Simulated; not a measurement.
Energy ranking of PtS2 structures

All numbers below come from DFT PBE, scalar-relativistic, plane waves, PAW. Settings: cutoff 420 eV, Γ-centred meshes spaced at most about 0.3 Å⁻¹, and about 0.25 Å⁻¹ or finer for metals (2π included), Gaussian smearing. No spin polarisation.

Energies over the elements count from the elements' standard structures at the same level, with no fitted energy shifts.

These are static total energies at zero pressure. The comparison covers the computed candidates alone. For metals, differences of a few meV/atom aren't resolved. Weakly bound directions are ill-defined at this level, which has no dispersion term (P-3m1, P6_3/mmc), and this can change margins and order among such cells. These runs have no spin–orbit coupling, which can matter for Pt. Kohn–Sham gaps at this level usually fall short of measured ones. The reference form of S is held partly by dispersion forces, which this level lacks.

Invented guesses and database cells were relaxed alike, and ends that match in structure were merged. ΔE counts from the first row. Coordination counts S atoms around Pt (those within 1.25 times the shortest such distance or 1.15 times the sum of covalent radii; the shortest distance is added where it is long for a bond). The ends were matched against large subsets of the Crystallography Open Database and the Materials Project, so a missing match doesn't prove that a structure is unreported.

```
 #                    reached from                type and space group  atoms  Å³/atom      coordination  ΔE (meV/atom)  gap on mesh (eV)  in databases                               checks
 1      a cell as deposited in COD     cadmium iodide, P-3m1 (No. 164)      3     24.0              Pt 6              0              1.49           COD  no imaginary mode on a 2×2×1 q mesh
 2                     random cell          rutile, P4_2/mnm (No. 136)      6     18.9              Pt 6            346              0.00      no match                                    -
 3                     random cell                  P4_2/mmc (No. 131)      6     22.6              Pt 4            413              0.00      no match                                    -
 4                     random cell  2H molybdenite, P6_3/mmc (No. 194)      6     19.7              Pt 6            572              0.00      no match                                    -
 5              Si2Ir type (Fm-3m)           fluorite, Fm-3m (No. 225)      3     17.8              Pt 8            630              0.00      no match                                    -
 6                     random cell                       Cmmm (No. 65)      3     19.1              Pt 4            695              0.00      no match                                    -
 7             Hg2Rh type (P4/mmm)                    P4/mmm (No. 123)      3     17.7              Pt 8            811              0.00      no match                                    -
 8             FeSn2 type (I4/mcm)                    I4/mcm (No. 140)      6     16.7              Pt 8            821              0.00      no match                                    -
 9                     random cell       anti-cuprite, Pn-3m (No. 224)      6     23.5              Pt 4            824              0.00      no match                                    -
10  cubic Laves (C15) type (Fd-3m)                     Fd-3m (No. 227)      6     16.1  Pt 12 from 3.0 Å           1661              0.00      no match                                    -
```

The lowest: Space group P-3m1 (No. 164), trigonal, a = 3.577 Å, c = 6.497 Å. Pt is surrounded by 6 S at 2.40 Å; around S lie 3 Pt at 2.40 Å. Its energy over the elements is −0.374 eV/atom. It is a structure that the Crystallography Open Database (COD) lists.

```
Pt S
1.0
     3.57652    0.00000    0.00000
    -1.78826    3.09735    0.00000
     0.00000    0.00000    6.49701
Pt S
1 2
Direct
  0.00000 0.00000 0.00000
  0.33333 0.66667 0.18895
  0.66667 0.33333 0.81105
```

The second: Space group P4_2/mnm (No. 136), tetragonal, a = 5.451 Å, c = 3.820 Å. Around Pt lie 6 S at 2.39–2.41 Å; around S lie 3 Pt at 2.39–2.41 Å. Counting S atoms around Pt, the first and the second both have Pt 6. Cells relaxed within their symmetry can be saddle points. Some structure types and database cells were kept out of the candidates from the start, so a known form may be missing.

The cadmium iodide structure lies clearly lowest and is the only candidate with a gap. This fits Pt(IV) as a low-spin d6 ion: octahedral sulfur fills the t2g set and leaves the σ-antibonding eg set empty. A trigonal prism places some of those electrons in less favourable levels, which probably explains much of the 2H molybdenite penalty. Coordination number alone doesn't set the order, since rutile also has Pt 6 yet lies 346 meV/atom higher without a gap. Its near-planar sulfur suits covalent sulfide less well than the pyramidal site with an outward lone pair in the layered form.

The c axis of 6.497 Å is far longer than that known for bulk PtS2, most likely because the missing dispersion attraction leaves the layers too far apart. That weakens the interlayer coupling of sulfur p states, so the 1.49 eV gap resembles that of a nearly isolated layer and probably exceeds the bulk value, despite the functional's usual tendency to underestimate gaps.
